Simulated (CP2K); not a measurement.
# Mg2Ge under changes of volume

One of the cells (21.621 Å³/atom); the others are scaled copies at fixed shape and fractional positions:

```
Ge Mg
1.0
     4.50993    0.00000    0.00000
     2.25496    3.90571    0.00000
     2.25496    1.30190    3.68234
Ge Mg
1 2
Direct
  0.00000 0.00000 0.00000
  0.75000 0.75000 0.75000
  0.25000 0.25000 0.25000
```

```yaml
Program: CP2K 2026.2
Functional: PBE
Potentials_or_basis: POTENTIAL_UZH Ge GTH-PBE-q4, Mg GTH-PBE-q10; TZVP-MOLOPT-PBE-GTH basis
Density_cutoff: 19048 eV
k_mesh: 7 × 7 × 7
Occupations: fermi-dirac, width 0.05 eV
Spin: no spin polarisation
```

| volume (Å³/atom) | energy over the lowest point (meV/atom) | pressure (GPa) | gap on the mesh (eV) |
| --- | --- | --- | --- |
| 20.324 | ? | ? | ? |
| 20.756 | 27.44 | 5.0 | 0.52 |
| 21.188 | 15.83 | 3.7 | 0.55 |
| 21.621 | 7.59 | 2.5 | 0.57 |
| 22.053 | 2.41 | 1.4 | 0.54 |
| 22.486 | 0.00 | 0.4 | 0.49 |
| 22.918 | 0.10 | -0.5 | 0.45 |

Task: What does the run at 20.324 Å³/atom give?

Result: Energy over the lowest point 40.58 meV/atom; pressure 6.5 GPa; gap on the mesh 0.49 eV.

Worked out: A Birch-Murnaghan fit of order 3 (a polynomial in V^(-2/3)) to the other rows has its minimum at 22.68 Å³/atom with B0 = V·E''(V) = 47 GPa and B' = 4.2. It gives 42.78 meV/atom at 20.324 Å³/atom, against the run's 40.58, and -dE/dV = 6.4 GPa, against 6.5. A parabola through the other rows of the gap, of slope 3.33 eV per unit of ln V there, extrapolates to 0.46 eV, against the run's 0.49.

Energies are extrapolated to zero smearing.

Caveats: an odd mesh through Γ misses points on the zone boundary, where band edges often lie; the basis of atomic orbitals isn't converged, which shifts pressures, moduli and gaps. Spin-orbit coupling on Ge is left out.

Run times: 7 timed runs behind this (PBE single point; inputs of 3 atoms) took 38 to 46 s of wall time each (median 42 s), on one thread of Intel Xeon Platinum 8488C (Sapphire Rapids). Launch command: `OMP_NUM_THREADS=1 cp2k.psmp -i mg2ge_eos.inp -o mg2ge_eos.out`. The hosts were shared, so the times are rough.
